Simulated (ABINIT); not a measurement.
The system is TiAs.

```
As Ti
1.0
     3.68019    0.00000    0.00000
    -1.84009    3.18714    0.00000
     0.00000    0.00000    6.02367
As Ti
2 2
Direct
  0.33333 0.66667 0.25000
  0.66667 0.33333 0.75000
  0.00000 0.00000 0.00000
  0.00000 0.00000 0.50000
```

The cell is a database's computed one.

- Program: ABINIT 10.8.3 (patched build)
- Task: relaxation of cell and atoms
- Functional: LDA
- Potentials or basis: PseudoDojo NC SR LDA v0.4.1 standard
- Cutoff: 1143 eV
- k mesh: 6 × 6 × 4
- Occupations: fermi-dirac, width 0.05 eV
- Spin: no spin polarisation

At the start: pressure -6.9 GPa; volume 17.66 Å³/atom.

**Question.** Where does the relaxation end?

**Answer.** Over 9 steps the energy falls by 23.8 meV/atom and the volume is 16.65 Å³/atom (-5.7 %); space group P6_3/mmc (No. 194, to 0.05 Å).

Step by step:
| step | energy change (eV) | largest force (eV/Å) | pressure (GPa) | volume (Å³) |
| --- | --- | --- | --- | --- |
| 1 | 0.0000 | 0.0000 | -6.86 | 70.65 |
| 2 | -0.0528 | 0.0000 | -4.49 | 69.18 |
| 3 | -0.0894 | 0.0000 | 0.46 | 66.54 |
| 4 | -0.0906 | 0.0000 | 0.11 | 66.69 |
| 5 | -0.0937 | 0.0000 | -0.42 | 66.88 |
| 6 | -0.0949 | 0.0000 | -0.33 | 66.77 |
| 7 | -0.0951 | 0.0000 | -0.08 | 66.63 |
| 8 | -0.0952 | 0.0000 | -0.01 | 66.60 |
| 9 | -0.0952 | 0.0000 | 0.00 | 66.59 |

Final structure:
```
CELL_PARAMETERS angstrom
3.57803 0.00000 0.00000
-1.78901 3.09866 0.00000
0.00000 0.00000 6.00644
ATOMIC_POSITIONS crystal
As 0.33333 0.66667 0.25000
As 0.66667 0.33333 0.75000
Ti 0.00000 0.00000 0.00000
Ti 0.00000 0.00000 0.50000
```

Time and hardware: the LDA cell relaxation behind this (4 atoms in its input) took 14 min of wall time on 4 MPI ranks of Arm Neoverse V1. The command was `mpirun --bind-to none -np 4 abinit run.abi > log 2>&1`. The host was shared, so the time is rough.
